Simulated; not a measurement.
Crystal: BiO.

```
CELL_PARAMETERS angstrom
1.99990 1.15464 3.12233
-1.99990 1.15464 3.12233
0.00000 -2.30928 3.12233
ATOMIC_POSITIONS crystal
Bi 0.00727 0.00727 0.00727
O 0.26773 0.26773 0.26773
```

The cell comes from a database or a generator and needn't be the stable form of this composition.

Base run:

| Quantity | Value |
| --- | --- |
| Program | unnamed code |
| Functional | PBEsol |
| Potentials or basis | all-electron LAPW, scalar-relativistic |
| Cutoff | 295 eV |
| Density cutoff | 1180 eV |
| Basis error allowed | 0.001 eV/atom |
| k mesh | 8 × 8 × 8 |
| Occupations | fermi-dirac, width 0.05 eV |
| Spin | no spin polarisation |

Its results: band gap on the k mesh none (metal or under the smearing width); pressure -2.9 GPa; largest force 0.035 eV/Å.

Question: After a change of settings the same cell gave: band gap on the k mesh none (metal or under the smearing width); pressure -5.0 GPa; largest force 0.044 eV/Å. Which change was it?
A. functional from PBEsol to PBE; potentials or basis from all-electron LAPW, scalar-relativistic to all-electron PAW datasets made for the crystal
B. functional from PBEsol to PBE
C. functional from PBEsol to LDA
D. functional from PBEsol to PBE; occupations from fermi-dirac, width 0.05 eV to gaussian, width 0.02 eV

Answer: C.

LDA binds more tightly than PBEsol, so the same cell stands under less pressure.

Caveats: spin-orbit coupling is left out, which moves the levels of the heavy elements; an odd number of electrons without spin polarisation forces a metal; a magnetic or distorted state may lie lower.

Not every run made on this cell is shown here.

Cost: 8 timed runs behind this (inputs of 2 atoms) took 17 s to 3 min of wall time each (median 58 s), on one thread of various Arm Neoverse and Intel Xeon processors. Of these: PBE single point (3 runs), 56 s to 1.7 min each; PBEsol band structure, 2.8 min; LDA band structure, 3 min. The times give a sense of scale, and aren't a controlled comparison. The hosts were shared, and the program was a development build.
